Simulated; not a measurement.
**AlP under changes of volume**

One of the cells (20.494 Å³/atom); the others are scaled copies at fixed shape and fractional positions:

```
P Al
1.0
     3.86348    0.00000    0.00000
    -1.93174    3.34587    0.00000
     0.00000    0.00000    6.34144
P Al
2 2
Direct
  0.66667 0.33333 0.87493
  0.33333 0.66667 0.37493
  0.66667 0.33333 0.50007
  0.33333 0.66667 0.00007
```

Measurements of this composition are mostly on another form, of space group No. 216.

| Quantity | Value |
| --- | --- |
| Program | unnamed code |
| Functional | LDA |
| Potentials or basis | all-electron LAPW, scalar-relativistic |
| Cutoff | 196 eV (chosen from the basis error) |
| Basis error allowed | 0.002 eV/atom |
| k mesh | 8 × 8 × 4 |
| Occupations | fermi-dirac, width 0.05 eV |
| Spin | no spin polarisation |

```csv
volume (Å³/atom),energy over the lowest point (meV/atom),pressure (GPa),gap on the mesh (eV),largest force (eV/Å)
19.264,9.12,3.9,1.74,0.009
19.674,1.97,1.8,1.76,0.005
20.084,0.00,-0.2,1.78,0.001
20.494,2.67,-1.9,1.80,0.002
20.903,9.54,-3.4,1.82,0.005
21.313,20.17,-4.8,1.83,0.009
21.723,?,?,?,?
```

Task: What does the run at 21.723 Å³/atom give?

Result: Energy over the lowest point 34.19 meV/atom; pressure -6.1 GPa; gap on the mesh 1.85 eV; largest force 0.012 eV/Å.

Worked out: A Birch-Murnaghan fit of order 3 (a polynomial in V^(-2/3)) to the other rows has its minimum at 20.05 Å³/atom with B0 = V·E''(V) = 90 GPa and B' = 4.2 at fixed shape and positions, which overstates the stiffness. It gives 34.21 meV/atom at 21.723 Å³/atom, against the run's 34.19, and -dE/dV = -6.1 GPa, against -6.1. A straight line through the other rows of the gap, of slope 0.92 eV per unit of ln V, extrapolates to 1.85 eV, against the run's 1.85.

Energies are extrapolated to zero smearing.

A mesh can miss the band edges.

Timing: 7 timed runs behind this (LDA single point; inputs of 4 atoms) needed 50 to 63 s of wall time each (median 51 s), on 2 threads of Intel Xeon at 2.5 GHz (Skylake/Cascade Lake). Launch command: `dft run input.yaml --threads 2 --pin off --max-ram 6144MiB --backend cpu --events-out ev --progress --plain --runs-dir out`. The hosts were shared, and the program was a development build.
